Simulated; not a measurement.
# TlCl: where the heat goes in a short trajectory

The calculation used an electronic-structure code, DFT PBEsol, scalar-relativistic, plane waves, PAW. Settings: plane waves to 420 eV, k-mesh 2×2×2 (shifted by 0.5, 0.5, 0.5 steps), Fermi–Dirac smearing 0.02 eV. The mesh is coarse. Spin–orbit coupling is left out, which can shift energies with elements as heavy as these. No spin polarisation.

16 atoms start on the lattice sites below (V = 450.9 Å³, 1.00 times the source cell's; static pressure -1.37 GPa, largest force component 0.00 eV/Å) with velocities drawn for 200 K; Nosé–Hoover thermostat aiming at the same temperature, fixed cell, 39 steps of 6 fs.

```
Tl Cl
1.0
     7.66800    0.00000    0.00000
     0.00000   -7.66800    0.00000
     0.00000    0.00000   -7.66800
Tl Cl
8 8
Direct
  0.00000 0.50000 0.50000
  0.00000 0.50000 0.00000
  0.00000 0.00000 0.50000
  0.00000 0.00000 0.00000
  0.50000 0.50000 0.50000
  0.50000 0.50000 0.00000
  0.50000 0.00000 0.50000
  0.50000 0.00000 0.00000
  0.25000 0.25000 0.25000
  0.25000 0.25000 0.75000
  0.25000 0.75000 0.25000
  0.25000 0.75000 0.75000
  0.75000 0.25000 0.25000
  0.75000 0.25000 0.75000
  0.75000 0.75000 0.25000
  0.75000 0.75000 0.75000
```

```
t (fs) T (K) kinetic energy (meV/atom) potential energy over the first frame (meV/atom) P with the kinetic part (GPa)
   0.0    200                       24.2                                               0.0                          -1.27
  12.0    195                       23.6                                               0.6                          -1.25
  24.0    180                       21.8                                               2.5                          -1.20
  36.0    160                       19.3                                               5.0                          -1.13
  48.0    138                       16.7                                               7.8                          -1.04
  60.0    120                       14.5                                              10.4                          -0.95
  72.0    108                       13.1                                              12.2                          -0.86
  84.0    104                       12.6                                              13.3                          -0.79
  96.0    106                       12.9                                              13.9                          -0.73
 108.0    112                       13.6                                              14.3                          -0.68
 120.0    120                       14.5                                              14.7                          -0.65
 132.0    125                       15.2                                              15.5                          -0.62
 144.0    128                       15.6                                              16.4                          -0.61
 156.0    131                       15.8                                              17.3                          -0.59
 168.0    134                       16.3                                              17.8                          -0.58
 180.0    141                       17.1                                              17.8                          -0.58
 192.0    152                       18.5                                              17.2                          -0.58
 204.0    165                       20.0                                              16.5                          -0.58
 216.0    176                       21.3                                              16.0                          -0.58
 228.0    182                       22.1                                              16.1                          -0.57
```

T counts 3N − 3 degrees of freedom. Means over every step of the second half, not only the rows shown: T = 147 K, kinetic energy 17.8 meV/atom, potential energy 16.6 meV/atom, P = -0.59 GPa.

**Question.** Does the potential energy follow equipartition for harmonic vibrations?

**Answer.** In a harmonic crystal each vibration holds as much potential as kinetic energy on average, here 17.8 meV/atom. The run has 16.6, a ratio of 0.93. That is near one, as for a crystal vibrating about its sites. The time step adds a little: a Verlet scheme lowers a mode's mean kinetic energy against its potential energy by the factor 1 − (ωΔt)²/4. So short a run gives a rough mean. T is still well under the temperature that the thermostat aims for.

**Question.** Split the rise of pressure into the kinetic part and the rest. Can a thermal Grüneisen parameter be estimated?

**Answer.** The program counts the kinetic part as N k_B T/V = 0.07 GPa. The pressure lies 0.78 GPa over the static one in all, so the forces add 0.70 GPa. For a harmonic mode with ω ∝ V^(−γ) and an amplitude that scales with the cell, the forces add (2γ − 2/3)U/V, which needs no equipartition; when U equals the kinetic energy K, this and the kinetic part 2K/(3V) sum to the Mie–Grüneisen γE_th/V. With U = N × 16.6 meV, γ = 1/3 + V ΔP_forces/(2U) = 4.07, for harmonic vibrations a mean over the modes weighted by their potential energy, for uniform scaling of the cell (in a layered or otherwise anisotropic crystal this differs from γ under hydrostatic pressure). Most solids fall between 1 and 3, and tetrahedral, framework and layered ones often lower; anharmonic motion and pressure swings in a cell of 16 atoms make this value uncertain by tenths or more.

Cost: 1 run of about 8.3 core-minutes (earlier runs that led there not counted), on Arm Neoverse V1 (shared hosts).